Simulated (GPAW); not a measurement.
The system is AlAu.

```xyz
2
Lattice="3.4729 0.0000 0.0000 0.0000 3.4729 0.0000 0.0000 0.0000 3.4729" Properties=species:S:1:pos:R:3 pbc="T T T"
Au    1.7364    1.7364    1.7364
Al    0.0000    0.0000    0.0000
```

The cell comes from a database or a generator and needn't be the stable form of this composition.

The cell isn't the ideal one: volume scaled by 1.25.

| Item | Value |
| --- | --- |
| Program | GPAW 26.7.0 |
| Task | relaxation of cell and atoms |
| Functional | LDA |
| Potentials or basis | the program's PAW data sets (release 1.2.1) made for this functional |
| Cutoff | 600 eV |
| Basis | pw |
| k mesh | 8 × 8 × 8 |
| Occupations | methfessel-paxton, width 0.1 eV |
| Spin | no spin polarisation |

At the start: pressure -16.6 GPa; volume 20.94 Å³/atom.

Task: How do energy, volume and symmetry change on relaxing?

Result: Over 5 steps the energy falls by 384.5 meV/atom and the volume is 15.78 Å³/atom (-24.7 %); space group Pm-3m (No. 221, to 0.05 Å).

The path:
```tsv
step	energy change (eV)	largest force (eV/Å)	pressure (GPa)	volume (Å³)
1	0.0000	0.0000	-16.61	41.89
2	-0.1960	0.0000	-16.30	39.98
3	-0.7149	0.0000	9.66	29.62
4	-0.7574	0.0000	-3.95	32.46
5	-0.7689	0.0000	-0.25	31.55
```

Final structure:
```
CELL_PARAMETERS angstrom
3.15986 0.00000 0.00000
0.00000 3.15986 0.00000
0.00000 0.00000 3.15986
ATOMIC_POSITIONS crystal
Au 0.50000 0.50000 0.50000
Al 0.00000 0.00000 0.00000
```

Caveat: with this Au data set, volumes or pressures lay over 1.5 % or 2 GPa off other programs in two to four cells of ten; the real-space grid changes only in steps as the cell moves; this smearing can pin the Fermi level at a band edge; the volume moved by over 15 % at a fixed basis, so the end points are rough.

The LDA cell relaxation behind this (2 atoms in its input) took 53 s of wall time on one thread of Arm Neoverse V1. The host was shared with other jobs.
